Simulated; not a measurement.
**TiCdO3: Electric field gradients**

The cell is a computed structure from the Materials Project (it need not be an observed phase).

Space group Pnma (No. 62); a = 5.4866, b = 7.7181, c = 5.3697 Å.

```
site  Wyckoff  site symmetry       x       y       z
  Ti       4b             -1  0.5000  0.5000  0.0000
  Cd       4c            .m.  0.9610  0.7500  0.0086
  O9       8d              1  0.2962  0.4533  0.7011
 O17       4c            .m.  0.4720  0.2500  0.0894
```

One atom of each set is listed.

The numbers come from a DFT calculation (PBE, plane waves and PAW, scalar-relativistic, 420 eV cutoff, Γ-centred 5×3×5 k-points, Fermi–Dirac smearing 0.02 eV).

C_Q = eQV_zz/h, which is 24.18 MHz for Q = 1 b and V_zz = 10²¹ V/m²; η = (V_xx − V_yy)/V_zz.

47Ti: I = 5/2, Q = 302.0 mb; 17O: I = 5/2, Q = -25.58 mb. Q values from Pyykkö, Mol. Phys. 116, 1328 (2018).

```tsv
site	atoms	first shell	V_zz (10²¹ V/m²)	η	C_Q (MHz)
Ti	4	6 O at 1.98–1.99 Å	0.71	0.46	5.18
Cd	4	8 O at 2.28–2.71 Å	-4.94	0.40	–
O9	8	2 Ti at 1.98–1.99 Å, 1 Cd at 2.30 Å; also 2 Cd at 2.62–2.71 Å	-0.94	0.63	0.579
O17	4	2 Ti at 1.99 Å, 2 Cd at 2.28–2.43 Å; also 2 Cd at 3.14–3.16 Å	-1.54	0.70	0.952
```

At O9 V_zz stands upright on the plane through its three neighbours (within 9°).

Cd has no stable isotope with a ground-state quadrupole moment in the table, so no C_Q is given.

Without spin–orbit coupling (the program notes it for Cd) the gradients can shift by some per cent, and by up to a factor of two, as the program warns.

The run took 45 s of wall time (45 s of CPU time) and 0.75 GiB at its peak, on 1 thread of Arm Neoverse V1 (aarch64; 8 cores open to the job, memory cap 2.5 GiB, no GPU), a shared host with a load of 0.5 a core.
